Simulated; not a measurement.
**CuPd: the effect of functional**

The system is CuPd.

```xyz
2
Lattice="1.3363 0.7715 4.1619 -1.3363 0.7715 4.1619 0.0000 -1.5430 4.1619" Properties=species:S:1:pos:R:3 pbc="T T T"
Pd    0.0000    0.0000    6.2429
Cu    0.0000    0.0000    0.0000
```

The cell comes from a database or a generator and needn't be the stable form of this composition.

The cell isn't the ideal one: volume scaled by 0.96.

Alike in all runs:

```yaml
Program: an electronic-structure code
Task: single point
Potentials_or_basis: all-electron LAPW, scalar-relativistic
Cutoff: 295 eV (chosen from the basis error)
Basis_error_allowed: 0.001 eV/atom
k_mesh: 11 × 11 × 11
Occupations: fermi-dirac, width 0.05 eV
Spin: no spin polarisation
```

Task: One run gave: pressure 7.1 GPa. Which functional did it use?
A. r2SCAN
B. LDA
C. PBEsol

Result: A.

```tsv
functional	pressure (GPa)
LDA	-2.8
PBEsol	3.5
r2SCAN	7.1
```

Time and hardware: 3 timed runs behind this (inputs of 2 atoms) needed 49 to 63 s of wall time each, on one thread of Intel Xeon at 2.7 GHz. The hosts were shared, and the program was a development build.
